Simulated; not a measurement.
Structure relaxation of Al4C3

Level of theory: DFT PBE, scalar-relativistic, plane waves, PAW. Cutoff 420 eV, Γ-centred k mesh, Gaussian smearing, no spin polarisation in the final step.

The start is a database structure of Al4C3, space group R3m (No. 160).

```yaml
crystal:
  lattice:
    - [1.66509, 0.96134, 8.30023]
    - [-1.66509, 0.96134, 8.30023]
    - [0.00000, -1.92267, 8.30023]
  atoms:
    - { symbol: Al, position: [0.70500, 0.70500, 0.70500] }
    - { symbol: Al, position: [0.12900, 0.12900, 0.12900] }
    - { symbol: Al, position: [0.29600, 0.29600, 0.29600] }
    - { symbol: Al, position: [0.86900, 0.86900, 0.86900] }
    - { symbol: C, position: [0.78100, 0.78100, 0.78100] }
    - { symbol: C, position: [0.21700, 0.21700, 0.21700] }
    - { symbol: C, position: [0.00000, 0.00000, 0.00000] }
```

Steps on the 6×6×6 mesh (7 atoms). 4 of 5 steps are shown, and the free energy counts from the last. Trial steps that were taken back and renewals of the plane-wave basis can be among the rows.

```tsv
step	ΔF (meV/atom)	V (Å³/atom)	P (GPa)	largest force component (eV/Å)
1	15.7	11.39	3.90	1.750
2	2.1	11.55	1.62	0.389
3	0.6	11.62	0.47	0.133
5	0.0	11.65	0.10	0.010
```

A final relaxation ran on a 12×12×12 mesh. The relaxed crystal, R-3m (No. 166):

Space group R-3m:H (No. 166). a = 3.355 Å, b = 3.355 Å, c = 25.121 Å, α = 90.00°, β = 90.00°, γ = 120.00°
| atom | site | symmetry | x | y | z |
| --- | --- | --- | --- | --- | --- |
| Al | 6c | 3m | 0.0000 | 0.0000 | 0.7065 |
| Al | 6c | 3m | 0.3333 | 0.6667 | 0.7965 |
| C | 6c | 3m | 0.0000 | 0.0000 | 0.7833 |
| C | 3a | -3m | 0.0000 | 0.0000 | 0.0000 |

For Al4C3, the volume per atom is 11.66 Å³ and the density is 2.93 g/cm³. The energy over the elements is -0.089 eV/atom and the gap on the 12×12×12 mesh is 1.33 eV.

Formation energies are uncorrected and refer to the elements' standard structures at the same level.

The final run used a 12×12×12 mesh on its 7-atom cell and 0.02 eV smearing.

A structure relaxed within its symmetry needn't be a true minimum.

Cost: 3 runs of about 3.9 core-minutes in all, on Intel Xeon Processor @ 2.50GHz (Skylake/Cascade Lake) (shared hosts).